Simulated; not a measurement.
LaMg, DFT, LDA, all-electron PAW with datasets made for the crystal, scalar-relativistic, run on 1 thread of Intel(R) Xeon(R) Platinum 8375C CPU @ 2.90GHz (Ice Lake) on a shared host.

The geometry is COD entry 9008820, unchecked; take it as a test cell. The listed cell was then made from it by scaling, straining or moving an atom.

Command: `dft run input.yaml --threads 1 --pin off --max-ram 3072MiB --backend cpu --events-out ev --progress --plain --runs-dir out`

```yaml
crystal:
  lattice:
    - [4.0443, 0.0, 0.0]
    - [0.0, 4.0443, 0.0]
    - [0.0, 0.0, 3.965]
  atoms:
    - { symbol: La, position: [0.5, 0.5, 0.5] }
    - { symbol: Mg, position: [0.0, 0.0, 0.0] }
kpoints:
  mp_grid: { grid: [10, 10, 10] }
scf:
  occupations: { method: fermi_dirac, width: 0.08 }
hamiltonian:
  xc: lda
  pseudopotentials: { kind: all_electron, datasets: crystal }
output:
  forces: true
  stress: true
  eigenvalues: true
  efg: { contact_densities: true }
```

**Question.** How large is the problem that the program sets up?

**Answer.** 126 irreducible k-points, 547 plane waves at Γ, 19 bands.

**Question.** About how long does it take, and how much memory does it use?

**Answer.** 19 s of wall time for 8 SCF iterations, with a peak of 0.65 GiB. Times on shared machines scatter by tens of per cent.

**Question.** And the same cell and mesh by PAW (frozen-core files), asked for forces, stress, eigenvalues, efg, write_density, write_potential, elf, on the same hardware?

**Answer.** 10 s, peak memory 0.51 GiB.
